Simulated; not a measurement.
The system is NaNiO2.

```xyz
4
Lattice="2.6650 -1.4300 0.0000 2.6650 1.4300 0.0000 -1.9577 0.0000 5.2360" Properties=species:S:1:pos:R:3 pbc="T T T"
Ni    0.0000    0.0000    0.0000
Na    1.6862    0.0000    2.6180
O     3.4469    0.0000    1.0734
O    -0.0746    0.0000    4.1626
```

```yaml
Program: an electronic-structure code
Task: relaxation of cell and atoms
Functional: BLYP
Dispersion: D3(BJ)
Potentials_or_basis: built-in PAW
Cutoff: "420 eV (not typed: the program's choice for these potentials)"
k_mesh: 11 × 11 × 5
Occupations: fermi-dirac, width 0.05 eV
Spin: collinear spin, ferromagnetic start
Starting_moments: "[1.0, 0.0, 0.0, 0.0] μB"
```

At the start: volume 9.98 Å³/atom.

Problem. How do energy, volume and symmetry change on relaxing?

Solution. It ends after 9 steps and the volume is 9.82 Å³/atom (-1.6 %); space group C2/m (No. 12, to 0.05 Å); moment 1.00 μB per cell.

The path:
| step | energy change (eV) | largest force (eV/Å) | volume (Å³) |
| --- | --- | --- | --- |
| 1 | 0.0000 | 0.7151 | 39.91 |
| 2 | -0.0321 | 0.3473 | 39.63 |
| 3 | -0.0441 | 0.0737 | 39.19 |
| 4 | -0.0454 | 0.0529 | 39.21 |
| 5 | -0.0460 | 0.0073 | 39.30 |
| 6 | -0.0460 | 0.0014 | 39.31 |
| 7 | -0.0435 | 0.0013 | 39.31 |
| 8 | -0.0437 | 0.0024 | 39.29 |
| 9 | -0.0435 | 0.0024 | 39.29 |

Final structure:
```
Ni Na O
1.0
     2.69355   -1.42261   -0.00096
     2.69355    1.42261   -0.00096
    -1.98052    0.00000    5.12735
Ni Na O
1 1 2
Direct
  0.00000 0.00000 0.00000
  0.50000 0.50000 0.50000
  0.71423 0.71423 0.20033
  0.28577 0.28577 0.79967
```

Caveat: the plane-wave basis is chosen anew once the cell has moved, so the energies of steps on either side of that aren't comparable; the pressure holds a Pulay correction of +0.8 GPa for the finite cutoff; a cell with one magnetic atom can't hold antiferromagnetic order, which such compounds often take; the PAW data sets come from PBE, with cores solved anew for the run's functional, which leaves a small shift of forces and pressure.

Run time: the BLYP+D3(BJ) cell relaxation behind this (4 atoms in its input) took 73 s (wall time) on 2 threads of Intel Xeon Platinum 8488C (Sapphire Rapids), with a peak memory of 0.66 GiB. Command: `dft run input.yaml --threads 2 --pin off --max-ram 5632MiB --backend cpu --events-out ev --progress --plain --runs-dir out`. The host was shared, and the program was a development build.
